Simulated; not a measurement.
Spin–orbit splittings in YAu

```yaml
crystal:
  lattice:
    - [3.58665, 0.00000, 0.00000]
    - [0.00000, 3.58665, 0.00000]
    - [0.00000, 0.00000, 3.58665]
  atoms:
    - { symbol: Y, position: [0.50000, 0.50000, 0.50000] }
    - { symbol: Au, position: [0.00000, 0.00000, 0.00000] }
```

Atoms are numbered in the order listed.

The cell is the one relaxed in the Materials Project (mp-11261), not relaxed further here; entries there can be hypothetical.

Levels of theory: DFT, PBE, all-electron LAPW, scalar-relativistic; DFT, PBE, all-electron LAPW, Dirac equation with spin-orbit coupling.

Settings: a Γ-centred 10×10×10 k mesh, Fermi–Dirac smearing of 0.03 eV, basis error target 0.25 meV/atom, no spin polarisation.

Levels between -6 and 4 eV, each run counted from its own valence-band top where it has a gap, else its Fermi level. Scalar levels are listed once for both spins; with the coupling every spinor state is counted. Levels near the edges of the range can cross them.

Problem. At Γ (0.000, 0.000, 0.000) the scalar-relativistic levels are -5.57 (×2), -4.38 (×3), 0.88 (×2). What are they with spin–orbit coupling?

Solution. -5.89 (×4), -4.33 (×4), -3.73 (×2), 0.97 (×4).

Problem. At X (0.000, 0.500, 0.000) the scalar-relativistic levels are -5.41, -5.14, -4.55 (×2), -4.23, -3.28, -2.96, 0.02, 1.36 (×2), 3.84. What are they with spin–orbit coupling?

Solution. -5.66 (×2), -5.62 (×2), -4.72 (×2), -4.15 (×2), -3.73 (×2), -3.27 (×2), -2.72 (×2), 0.08 (×2), 1.25 (×2), 1.54 (×2), 3.91 (×2).

Problem. At R (0.500, 0.500, 0.500) the scalar-relativistic levels are -4.95 (×3), -3.68 (×2), -1.71 (×3), -0.05. What are they with spin–orbit coupling?

Solution. -5.49 (×4), -4.42 (×2), -3.34 (×4), -2.12 (×2), -1.47 (×4), 0.01 (×2).

Cost: of two timed runs behind this (inputs of 2 atoms), the shorter needed 16 s of wall time and the longer 5.3 min, on one thread (processor not recorded). The program was a development build.
